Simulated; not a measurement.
## Ti3Ag: what symmetry allows forces and stress to be

```
Ti Ag
1.0
     4.37575    0.00000    0.00000
     0.00000    4.24172   -0.01721
     0.00000   -0.01623    3.70933
Ti Ag
3 1
Cartesian
  0.0000 1.9759 2.0038
  2.1879 -0.0426 1.7314
  2.1879 2.2786 -0.0129
  0.0000 0.0136 -0.0303
```

Theory: DFT PBE, scalar-relativistic, plane waves, PAW.

Settings: cutoff 420 eV, Γ-centred mesh 8×10×10 on the computed 4-atom cell, Gaussian smearing of 0.10 eV; no spin polarisation.

This distorted cell has space group Pm, with 2 operations.

Question: Without a calculation: in which directions can each atom feel a force?

Answer: A force must be left unchanged by every operation that keeps its atom in place, so it lies in the space that those operations leave fixed. Atoms that the group maps onto each other feel forces of one size.
| atom | site symmetry | operations at the site | equivalent to atom | allowed force (Cartesian) |
| --- | --- | --- | --- | --- |
| Ti1 | m | 2 | 1 | in the plane normal to (1.00, 0.00, 0.00) |
| Ti2 | m | 2 | 2 | in the plane normal to (1.00, 0.00, 0.00) |
| Ti3 | m | 2 | 3 | in the plane normal to (1.00, 0.00, 0.00) |
| Ag4 | m | 2 | 4 | in the plane normal to (1.00, 0.00, 0.00) |

That leaves 8 independent force components of 12, tied by 2 conditions that the forces sum to zero, so 6 remain. A relaxation in this cell that keeps the symmetry moves the atoms in these directions alone.

Question: And the stress tensor?

Answer: It must be invariant under the point group, which leaves 4 independent components: xz, xy vanish.

Question: Do the computed values obey this?

Answer: Yes. Forces (eV/Å):
```
Ti1  0.000  0.752 -0.785
Ti2  0.000  0.537  0.361
Ti3  0.000 -0.899  0.039
Ag4  0.000 -0.390  0.385
```

Stress (GPa, compression positive, xx yy zz yz xz xy): -2.33 1.57 2.13 0.11 0.00 0.00. The program imposes the same operations on density, forces and stress, so this confirms the analysis and is no independent test of the calculation.

The PBE single point behind this (4 atoms in its input) took 33 s of wall time on one thread (processor not recorded). The program was a development build.
